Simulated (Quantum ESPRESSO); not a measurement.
**LaSb under changes of volume**

One of the cells (30.470 Å³/atom); the others are scaled copies at fixed shape and fractional positions:

```
La Sb
1.0
     4.17050    0.00000    0.00000
     0.00000    4.17050    0.00000
     0.00000    0.00000    3.50371
La Sb
1 1
Cartesian
  0.0000 0.0000 0.0000
  2.0852 2.0852 1.7519
```

The cell comes from a database or a generator and needn't be the stable form of this composition.

```yaml
Program: Quantum ESPRESSO 7.5
Functional: PBE
Potentials_or_basis: SSSP 1.3 efficiency PBE
Cutoff: 748 eV
Density_cutoff: 5987 eV
k_mesh: 7 × 7 × 8
Occupations: fermi-dirac, width 0.05 eV
Spin: no spin polarisation
```

```tsv
volume (Å³/atom)	energy over the lowest point (meV/atom)	pressure (GPa)
28.642	21.72	4.0
29.251	9.37	2.5
29.861	2.31	1.2
30.470	0.00	0.0
31.079	1.99	-1.0
31.689	7.86	-2.0
32.298	?	?
```

Q: What does the run at 32.298 Å³/atom give?

A: Energy over the lowest point 17.25 meV/atom; pressure -2.9 GPa.

Worked out: A Birch-Murnaghan fit of order 3 (a polynomial in V^(-2/3)) to the other rows has its minimum at 30.48 Å³/atom with B0 = V·E''(V) = 56 GPa and B' = 4.2 at fixed shape and positions, which overstates the stiffness. It gives 17.21 meV/atom at 32.298 Å³/atom, against the run's 17.25, and -dE/dV = -2.9 GPa, against -2.9.

Energies are extrapolated to zero smearing.

Run times: 7 timed runs behind this (PBE single point; inputs of 2 atoms) needed 55 to 79 s of wall time each (median 62 s), on one thread of Intel Xeon 6975P-C (Granite Rapids). Launch command: `OMP_NUM_THREADS=1 pw.x -in pw.in > pw.out`. The hosts were shared with other jobs.
